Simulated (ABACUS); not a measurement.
# MnRh (P4/mmm) in ABACUS: reference runs

Reference runs on MnRh: the cell as given and a disturbed copy.

Everything below comes from runs of ABACUS 3.10.1. Logs are shortened: lines on timing, memory, paths and dates and some standing lists are left out, and cuts for length are marked.

### 1 Starting point

It takes space group P4/mmm (No. 123, tetragonal). The conventional cell has a = 2.779 Å, b = 2.779 Å, c = 3.560 Å, α = 90.00°, β = 90.00°, γ = 90.00°. Rh (site symmetry 4/mmm) is surrounded by 8 Mn at 2.65 Å and 4 Rh at 2.78 Å. Mn (site symmetry 4/mmm) is surrounded by 8 Rh at 2.65 Å and 4 Mn at 2.78 Å.

### 2 Single point, PBE, collinear spin, ferromagnetic start

The input, INPUT:

```
INPUT_PARAMETERS
suffix              MnRh
calculation         scf
basis_type          pw
pseudo_dir          ./
symmetry            1
dft_functional      pbe
ecutwfc             97
pseudo_rcut         10
nspin               2
nbands              23
ks_solver           dav
smearing_method     fd
smearing_sigma      0.00367493
scf_thr             1e-08
scf_nmax            100
mixing_type         broyden
mixing_beta         0.4
cal_force           1
cal_stress          1
out_chg             1
out_pot             2
out_elf             1
```

The input, STRU:

```
ATOMIC_SPECIES
Rh 102.9055 Rh.upf
Mn 54.9380 Mn.upf

LATTICE_CONSTANT
1.8897261246

LATTICE_VECTORS
2.7789296501 0.0000000000 0.0000000000
0.0000000000 2.7789296501 0.0000000000
0.0000000000 0.0000000000 3.5600000000

ATOMIC_POSITIONS
Direct

Rh
0.0
1
0.5000000000 0.5000000000 0.5000000000 1 1 1 mag 0.6

Mn
0.0
1
0.0000000000 0.0000000000 0.0000000000 1 1 1 mag 4
```

The input, KPT:

```
K_POINTS
0
Gamma
10 10 8 0 0 0
```

Potentials or basis: PseudoDojo NC SR 0.4.1 PBE standard, plane waves.

On the command line:

```sh
$ OMP_NUM_THREADS=1 mpirun -np 4 abacus > log
```

running log:

```text
ABACUS v3.10.1

               Atomic-orbital Based Ab-initio Computation at UStc

 ------------------------------------------------------------------------------------

 READING GENERAL INFORMATION
                           global_out_dir = OUT.MnRh/
                           global_in_card = INPUT
                               pseudo_dir = ./
[... 8 lines left out ...]

 READING ATOM TYPE 1
                               atom label = Rh
                      L=0, number of zeta = 1
                      L=1, number of zeta = 1
                      L=2, number of zeta = 1
             number of atom for this type = 1
               magnetization of element 1 = 0.6

 READING ATOM TYPE 2
                               atom label = Mn
                      L=0, number of zeta = 1
                      L=1, number of zeta = 1
                      L=2, number of zeta = 1
             number of atom for this type = 1
               magnetization of element 2 = 4

                        TOTAL ATOM NUMBER = 2
DIRECT COORDINATES
    atom                   x                   y                   z     mag                  vx                  vy                  vz
taud_Rh1            0.5000000000        0.5000000000        0.5000000000  0.6000        0.0000000000        0.0000000000        0.0000000000
taud_Mn1            0.0000000000        0.0000000000        0.0000000000  4.0000        0.0000000000        0.0000000000        0.0000000000

                          Volume (Bohr^3) = 185.525
                             Volume (A^3) = 27.4919

 Lattice vectors: (Cartesian coordinate: in unit of a_0)
             +2.77893                  +0                  +0
                   +0            +2.77893                  +0
                   +0                  +0               +3.56
 Reciprocal vectors: (Cartesian coordinate: in unit of 2 pi/a_0)
            +0.359851                  -0                  +0
                   -0           +0.359851                  -0
                   +0                  -0           +0.280899
 The esolver type has been set to : ksdft_pw

                PAO radial cut off (Bohr) = 10

 Read in pseudopotential file is Rh.upf
                     pseudopotential type = NC
          exchange-correlation functional = PBE
                 nonlocal core correction = 1
                        valence electrons = 17
                                     lmax = 2
                           number of zeta = 4
[... 7 lines left out ...]
                PAO radial cut off (Bohr) = 10

 Read in pseudopotential file is Mn.upf
                     pseudopotential type = NC
          exchange-correlation functional = PBE
                 nonlocal core correction = 1
                        valence electrons = 15
                                     lmax = 2
                           number of zeta = 4
[... 5 lines left out ...]
                           L of projector = 2
                           L of projector = 2
     initial pseudo atomic orbital number = 20
 The readin total magnetization is 4.6

 SETUP THE ELECTRONS NUMBER
            electron number of element Rh = 17
      total electron number of element Rh = 17
            electron number of element Mn = 15
      total electron number of element Mn = 15
            AUTOSET number of electrons:  = 32
                           occupied bands = 16
                                   NBANDS = 23
                                   NLOCAL = 18

%%%%%%%%%%%%%%%%%%%%%%%%%%%%%%%%%%%%%%%%%%%%%%%%%%%%%%%%%%%%%%%%%%%%%%%%%%%%%%%%%%%%%%%%%%%%%%%%%%%%%%%%%%
 Warning: the number of valence electrons in pseudopotential > 9 for Rh: [Kr] 4d8 5s1
 Warning: the number of valence electrons in pseudopotential > 7 for Mn: [Ar] 3d5 4s2
 Pseudopotentials with additional electrons can yield (more) accurate outcomes, but may be less efficient.
 If you're confident that your chosen pseudopotential is appropriate, you can safely ignore this warning.
%%%%%%%%%%%%%%%%%%%%%%%%%%%%%%%%%%%%%%%%%%%%%%%%%%%%%%%%%%%%%%%%%%%%%%%%%%%%%%%%%%%%%%%%%%%%%%%%%%%%%%%%%%

 SETUP THE PLANE WAVE BASIS
 energy cutoff for charge/potential (unit:Ry) = 388
            fft grid for charge/potential = [ 36, 36, 45 ]
                        fft grid division = [ 1, 1, 1 ]
        big fft grid for charge/potential = [ 36, 36, 45 ]
                                     nbxx = 15552
                                     nrxx = 15552

 SETUP PLANE WAVES FOR CHARGE/POTENTIAL
                    number of plane waves = 23959
                         number of sticks = 853

 PARALLEL PW FOR CHARGE/POTENTIAL
     PROC   COLUMNS(POT)             PW
        1            213           5989
        2            213           5991
        3            213           5989
        4            214           5990
 --------------- sum -------------------
        4            853          23959
                            number of |g| = 1289
                                  max |g| = 35.0921
                                  min |g| = 0.129493

----------- Double Check Mixing Parameters Begin ------------
mixing_type: broyden
mixing_beta: 0.4
mixing_gg0: 1
mixing_gg0_min: 0.1
mixing_beta_mag: 1.6
mixing_gg0_mag: 0
mixing_ndim: 8
----------- Double Check Mixing Parameters End ------------

 LATTICE VECTORS: (CARTESIAN COORDINATE: IN UNIT OF A0)
             +2.77893                  +0                  +0
                   +0            +2.77893                  +0
                   +0                  +0               +3.56
                       right hand lattice = 1
                                   NORM_A = 2.77893
                                   NORM_B = 2.77893
                                   NORM_C = 3.56
                           ALPHA (DEGREE) = 90
                           BETA  (DEGREE) = 90
                           GAMMA (DEGREE) = 90

 The lattice vectors have been changed (STRU_SIMPLE.cif)

(for optimal symmetric configuration:)
                             BRAVAIS TYPE = 5
                     BRAVAIS LATTICE NAME = 05. Tetrogonal P (simple)
                                    ibrav = 5
                                    IBRAV = 5
                                  BRAVAIS = SIMPLE TETROGONAL CELL
                       LATTICE CONSTANT A = 2.77893
                                C/A RATIO = 1.28107
Original cell was already a primitive cell.
                        ROTATION MATRICES = 16
              PURE POINT GROUP OPERATIONS = 16
                   SPACE GROUP OPERATIONS = 16
                              POINT GROUP = D_4h
               POINT GROUP IN SPACE GROUP = D_4h

 SETUP K-POINTS
                                    nspin = 2
                   Input type of k points = Monkhorst-Pack(Gamma)
                                   nkstot = 800
                       right hand lattice = 1
(for reciprocal lattice: )
                             BRAVAIS TYPE = 5
                     BRAVAIS LATTICE NAME = 05. Tetrogonal P (simple)
                                    ibrav = 5
                       right hand lattice = 1
(for k-lattice: )
                             BRAVAIS TYPE = 5
                     BRAVAIS LATTICE NAME = 05. Tetrogonal P (simple)
                                    ibrav = 5
                       right hand lattice = 1
                        ROTATION MATRICES = 16
                               nkstot_ibz = 105
K-POINTS REDUCTION ACCORDING TO SYMMETRY
     IBZ    DIRECT_X    DIRECT_Y    DIRECT_Z  WEIGHT  ibz2bz
       1  0.00000000  0.00000000  0.00000000  0.0013       0
       2  0.10000000  0.00000000  0.00000000  0.0050       1
       3  0.20000000  0.00000000  0.00000000  0.0050       2
       4  0.30000000  0.00000000  0.00000000  0.0050       3
       5  0.40000000  0.00000000  0.00000000  0.0050       4
       6  0.50000000  0.00000000  0.00000000  0.0025       5
[... 22 lines left out ...]
      29  0.20000000  0.10000000  0.12500000  0.0200     112
      30  0.30000000  0.10000000  0.12500000  0.0200     113
[... 75 further k points ...]

                               nkstot now = 105
[... K-POINTS DIRECT COORDINATES: 105 rows ...]

           k-point number in this process = 105
       minimum distributed K point number = 105
[... stars of the k points ...]
                             nks(nspin=2) = 210
                          nkstot(nspin=2) = 210

[... K-POINTS CARTESIAN COORDINATES: 210 rows ...]

[... K-POINTS DIRECT COORDINATES: 210 rows ...]

 SETUP PLANE WAVES FOR WAVE FUNCTIONS
     energy cutoff for wavefunc (unit:Ry) = 97
              fft grid for wave functions = [ 36, 36, 45 ]
                    number of plane waves = 3939
                         number of sticks = 253

 PARALLEL PW FOR WAVE FUNCTIONS
     PROC   COLUMNS(POT)             PW
        1             64            986
        2             64            986
        3             62            984
        4             63            983
 --------------- sum -------------------
        4            253           3939

 SETUP NONLOCAL PSEUDOPOTENTIALS IN PLANE WAVE BASIS
 Rh non-local projectors:
 projector 1 L=0
 projector 2 L=0
 projector 3 L=1
 projector 4 L=1
 projector 5 L=2
 projector 6 L=2
 Mn non-local projectors:
 projector 1 L=0
 projector 2 L=0
 projector 3 L=1
 projector 4 L=1
 projector 5 L=2
 projector 6 L=2
      TOTAL NUMBER OF NONLOCAL PROJECTORS = 36

 Init Non-Local PseudoPotential table :
 Init Non-Local-Pseudopotential done.

                                     npwx = 765

 Make real space PAO into reciprocal space.
       max mesh points in Pseudopotential = 1001
     dq(describe PAO in reciprocal space) = 0.01
                                    max q = 1186

 number of pseudo atomic orbitals for Rh is 4
WARNING: norm of atomic wavefunction # 3 of atomic type Rh is 0.999998, renormalized
WARNING: norm of atomic wavefunction # 4 of atomic type Rh is 0.999701, renormalized

 number of pseudo atomic orbitals for Mn is 4
WARNING: norm of atomic wavefunction # 4 of atomic type Mn is 0.999871, renormalized

 -------------------------------------------
 SELF-CONSISTENT
 -------------------------------------------
                                 init_chg = atomic

 PW ALGORITHM --------------- ION=   1  ELEC=   1--------------------------------
          total magnetism (Bohr mag/cell) = 3.03173
       absolute magnetism (Bohr mag/cell) = 3.07238
                        nelec for spin up = 17.5159
                      nelec for spin down = 14.4841

 Density error is 1.33584052452
                          Error Threshold = 0.01
----------------------------------------------------------
     Energy           Rydberg                 eV
----------------------------------------------------------
 E_KohnSham     -451.8805500497      -6148.1502960502
 E_Harris       -455.1230894734      -6192.2673082021
 E_Fermi        1.4536826522         19.7783671539
----------------------------------------------------------

 PW ALGORITHM --------------- ION=   1  ELEC=   2--------------------------------
          total magnetism (Bohr mag/cell) = 1.86273391882
       absolute magnetism (Bohr mag/cell) = 1.93189762145
                        nelec for spin up = 16.9313669594
                      nelec for spin down = 15.0686330406
[... 155 lines left out ...]
 PW ALGORITHM --------------- ION=   1  ELEC=  12--------------------------------
          total magnetism (Bohr mag/cell) = 3.47816774714
       absolute magnetism (Bohr mag/cell) = 3.64512482879
                        nelec for spin up = 17.7390838736
                      nelec for spin down = 14.2609161264

 Density error is 6.9556640697e-09
                          Error Threshold = 3.24893294919e-10
----------------------------------------------------------
     Energy           Rydberg                 eV
----------------------------------------------------------
 E_KohnSham     -452.4295947016      -6155.6204317718
 E_KS(sigma->0) -452.4287759133      -6155.6092915864
 E_Harris       -452.4294313436      -6155.6182091721
 E_band         -22.9363831554       -312.0655024244
 E_one_elec     -142.0334310512      -1932.4639687864
 E_Hartree      91.4397368024        1244.1014441335
 E_xc           -74.5096770331       -1013.7561637903
 E_Ewald        -327.3245858432      -4453.4794629577
 E_entropy(-TS) -0.0016375765        -0.0222803710
 E_descf        0.0000000000         0.0000000000
 E_exx          0.0000000000         0.0000000000
 E_Fermi        1.4061303620         19.1313850541
----------------------------------------------------------

 charge density convergence is achieved
 final etot is -6155.6204318 eV
 EFERMI = 19.131385054 eV
The vacuum level is 15.641083333 eV

 STATE ENERGY(eV) AND OCCUPATIONS    NSPIN == 2
SPIN UP :
 1/105 kpoint (Cartesian) = 0.0000 0.0000 0.0000 (749 pws)
       1       -61.7112     0.00125000
       2       -59.3425     0.00125000
       3       -30.5553     0.00125000
       4       -30.5150     0.00125000
       5       -30.5150     0.00125000
       6       -27.2363     0.00125000
[... 15 lines left out ...]
      22        30.7421        0.00000
      23        31.1330        0.00000
[... 102 lines left out ...]
       1       -61.6977     0.00250000
       2       -59.3195     0.00250000
       3       -30.6351     0.00250000
       4       -30.5297     0.00250000
       5       -30.5013     0.00250000
       6       -27.3606     0.00250000
[... 15 lines left out ...]
      22        31.4709        0.00000
      23        32.8163        0.00000

[... levels at 204 further k points ...]

------------------------------------------------------------------------------------------
 TOTAL-FORCE (eV/Angstrom)
------------------------------------------------------------------------------------------
                       Rh1         0.0000000000         0.0000000000         0.0000000000
                       Mn1         0.0000000000         0.0000000000         0.0000000000
------------------------------------------------------------------------------------------

----------------------------------------------------------------
 TOTAL-STRESS (KBAR)
----------------------------------------------------------------
        47.6640517385         0.0000000000        -0.0000000000
         0.0000000000        47.6640517385         0.0000000000
        -0.0000000000         0.0000000000       -32.2930830230
----------------------------------------------------------------
 TOTAL-PRESSURE: 21.011673 KBAR

 --------------------------------------------
 !FINAL_ETOT_IS -6155.6204317718447783 eV
 --------------------------------------------
```

Run time: 1.8 min. Hardware: 4 MPI ranks of Intel Xeon Platinum 8259CL at 2.50GHz (Skylake/Cascade Lake), shared host; peak memory 0.48 GiB.

Results:

```yaml
Free_energy: -6155.6204 eV
Pressure: 2.1 GPa
Band_gap_on_the_k_mesh: none (metal or under the smearing width)
Net_moment: 3.48 μB per cell
Absolute_moment: 3.65 μB per cell
```

Levels at points of the mesh, in eV from the Fermi level:
Spin up:
```tsv
k point	band 16	band 17	band 18	band 19	band 20
(0.00, 0.00, 0.00)	-0.97	0.21	0.44	0.44	4.04
(0.50, 0.00, 0.00)	-1.70	-1.53	-0.86	0.66	2.46
(0.50, 0.50, 0.00)	0.54	0.54	0.81	1.85	1.85
(0.00, 0.00, 0.50)	-1.40	-1.40	-1.30	-1.11	-0.23
(0.50, 0.00, 0.50)	-0.12	0.19	0.21	0.36	0.41
(0.50, 0.50, 0.50)	-0.83	-0.75	0.82	8.09	8.09
```
Spin down:
| k point | band 11 | band 12 | band 13 | band 14 | band 15 | band 16 | band 17 | band 18 |
| --- | --- | --- | --- | --- | --- | --- | --- | --- |
| (0.00, 0.00, 0.00) | -4.53 | -1.77 | -1.77 | -0.45 | 0.45 | 1.78 | 2.50 | 2.56 |
| (0.50, 0.00, 0.00) | -3.26 | -2.76 | -1.69 | -0.89 | -0.25 | 0.04 | 1.16 | 1.60 |
| (0.50, 0.50, 0.00) | -4.00 | -4.00 | 0.97 | 1.76 | 2.25 | 2.25 | 2.71 | 2.71 |
| (0.00, 0.00, 0.50) | -4.03 | -1.40 | -1.40 | -0.91 | -0.45 | -0.22 | 1.25 | 1.25 |
| (0.50, 0.00, 0.50) | -2.26 | -1.91 | -1.48 | 0.28 | 0.60 | 0.81 | 1.29 | 2.48 |
| (0.50, 0.50, 0.50) | -3.71 | -1.45 | -0.71 | -0.71 | -0.53 | 0.98 | 2.13 | 3.07 |

[end of part 1 of 2]
